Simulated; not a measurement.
# LiSiNO: ¹⁴N nuclear quadrupole resonance

Cell: a computed structure from the Materials Project (it need not be an observed phase), atoms as given.

Space group Pca2_1 (No. 29); a = 5.1810, b = 6.3407, c = 4.7424 Å.

| site | Wyckoff | site symmetry | x | y | z |
| --- | --- | --- | --- | --- | --- |
| Li | 4a | 1 | 0.5969 | 0.3869 | 0.9994 |
| Si | 4a | 1 | 0.4191 | 0.1208 | 0.5109 |
| N | 4a | 1 | 0.3913 | 0.0856 | 0.1469 |
| O | 4a | 1 | 0.0404 | 0.6552 | 0.5927 |

One atom of each set is listed.

Method: Kohn–Sham DFT, PBE, plane waves and PAW, scalar-relativistic, 420 eV cutoff, Γ-centred 5×4×5 k-points, Fermi–Dirac smearing 0.02 eV.

¹⁴N: I = 1, Q = 20.44 mb (year-2017 value). Static lattice, zero field.

Task: At which frequencies do the ¹⁴N NQR lines lie?

Result: For I = 1 the lines are ν± = (3/4)|C_Q|(1 ± η/3) and ν₀ = |C_Q|η/2.

| site | atoms | V_zz (10²¹ V/m²) | C_Q (MHz) | η | line frequencies (MHz) |
| --- | --- | --- | --- | --- | --- |
| N | 4 | -3.59 | -1.77 | 0.02 | 0.0157, 1.32, 1.34 |

At this cell the PBE pressure is 5 GPa, so with PBE the cell would grow if it were relaxed. The entry's cell may itself be off. The largest force is 0.4 eV/Å, so the atoms aren't at the calculated equilibrium and relaxing them would move these values.

Time and hardware: the run behind this (16 atoms in its input) took 14 s (wall time) on one thread of Intel Xeon 6975P-C (Granite Rapids). Launch command: `dft run input.yaml --threads 1 --pin off --max-ram 2560MiB --backend cpu --events-out ev --progress --plain --runs-dir out`. The host was shared, so the time is rough. The program was a development build.
